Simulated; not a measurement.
BaFeO3:

```
Ba Fe O
1.0
     4.02000    0.00000    0.00000
     0.00000    4.02000    0.00000
     0.00000    0.00000    4.02000
Ba Fe O
1 1 3
Direct
  0.00000 0.00000 0.00000
  0.50000 0.50000 0.50000
  0.50000 0.00000 0.50000
  0.00000 0.50000 0.50000
  0.50000 0.50000 0.00000
```

- Program: an electronic-structure code
- Task: relaxation of cell and atoms
- Functional: PBE
- Potentials or basis: built-in PAW
- Cutoff: 420 eV (not typed: the program's choice for these potentials)
- k mesh: 7 × 7 × 7
- Occupations: fermi-dirac, width 0.05 eV
- Spin: collinear spin, ferromagnetic start
- Starting moments: [0.0, 3.0, 0.0, 0.0, 0.0] μB

At the start: volume 12.99 Å³/atom.

Problem. Where does the relaxation end?

Solution. It ends after 7 steps and the volume is 12.40 Å³/atom (-4.5 %); space group Pm-3m (No. 221, to 0.05 Å); moment 3.83 μB per cell.

The path:
```tsv
step	energy change (eV)	largest force (eV/Å)	volume (Å³)
1	0.0000	0.0000	64.96
2	-0.0623	0.0000	62.52
3	-0.0651	0.0000	62.09
4	-0.0650	0.0000	62.12
5	-0.0570	0.0000	62.12
6	-0.0574	0.0000	62.02
7	-0.0569	0.0000	62.02
```

Final structure:
```yaml
crystal:
  lattice:
    - [3.95840, 0.00000, 0.00000]
    - [0.00000, 3.95840, 0.00000]
    - [0.00000, 0.00000, 3.95840]
  atoms:
    - { symbol: Ba, position: [0.00000, 0.00000, 0.00000] }
    - { symbol: Fe, position: [0.50000, 0.50000, 0.50000] }
    - { symbol: O, position: [0.50000, 0.00000, 0.50000] }
    - { symbol: O, position: [0.00000, 0.50000, 0.50000] }
    - { symbol: O, position: [0.50000, 0.50000, 0.00000] }
```

Caveat: the plane-wave basis is chosen anew once the cell has moved, so the energies of steps on either side of that aren't comparable; the pressure holds a Pulay correction of +0.6 GPa for the finite cutoff; a cell with one magnetic atom can't hold antiferromagnetic order, which such compounds often take.

The PBE cell relaxation behind this (5 atoms in its input) took 11 s of wall time on 2 threads of Intel Xeon 6975P-C (Granite Rapids), with a peak memory of 0.46 GiB. Launch command: `dft run input.yaml --threads 2 --pin off --max-ram 5632MiB --backend cpu --events-out ev --progress --plain --runs-dir out`. The host was shared, so the time is rough. The program was a development build.
